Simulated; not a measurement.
EuGe3Pt:

```
CELL_PARAMETERS angstrom
-2.23165 2.23165 5.03125
2.23165 -2.23165 5.03125
2.23165 2.23165 -5.03125
ATOMIC_POSITIONS crystal
Pt 0.64751 0.64751 0.00000
Eu 0.00000 0.00000 0.00000
Ge 0.25688 0.75688 0.50000
Ge 0.75688 0.25688 0.50000
Ge 0.40450 0.40450 0.00000
```

```yaml
Program: an electronic-structure code
Task: relaxation of cell and atoms
Functional: PBEsol
Dispersion: D3(BJ)
Potentials_or_basis: built-in PAW
Cutoff: "420 eV (not typed: the program's choice for these potentials)"
k_mesh: 8 × 8 × 8
Occupations: fermi-dirac, width 0.05 eV
Spin: collinear spin, ferromagnetic start
Starting_moments: "[0.0, 7.0, 0.0, 0.0, 0.0] μB"
```

At the start: volume 20.05 Å³/atom.

Q: How do energy, volume and symmetry change on relaxing?

A: It ends after 5 steps and the volume is 18.92 Å³/atom (-5.6 %); space group I4mm (No. 107, to 0.05 Å); moment 6.75 μB per cell.

Step by step:
```
step  energy change (eV)  largest force (eV/Å)  volume (Å³)
   1              0.0000                0.1554       100.23
   2             -0.0967                0.0433        92.93
   3             -0.1064                0.0100        94.81
   4             -0.1067                0.0015        94.62
   5             -0.1045                0.0016        94.62
```

Final structure:
```xyz
5
Lattice="-2.1915 2.1915 4.9254 2.1915 -2.1915 4.9254 2.1915 2.1915 -4.9254" Properties=species:S:1:pos:R:3 pbc="T T T"
Pt    0.0000    0.0000    6.3708
Eu    0.0000    0.0000   -0.0227
Ge    2.1915    0.0000    2.5490
Ge    0.0000    2.1915    2.5490
Ge    0.0000    0.0000    3.9781
```

Caveat: the plane-wave basis is chosen anew once the cell has moved, so the energies of steps on either side of that aren't comparable; without U or exact exchange the f levels are misplaced, which can close gaps and shift moments and volumes; the PAW data sets come from PBE, with cores solved anew for the run's functional, which leaves a small shift of forces and pressure.

Cost: the PBEsol+D3(BJ) cell relaxation behind this (5 atoms in its input) took 87 s of wall time on 2 threads of Intel Xeon 6975P-C (Granite Rapids), with a peak memory of 0.8 GiB. Launch command: `dft run input.yaml --threads 2 --pin off --max-ram 5632MiB --backend cpu --events-out ev --progress --plain --runs-dir out`. The host was shared, and the program was a development build.
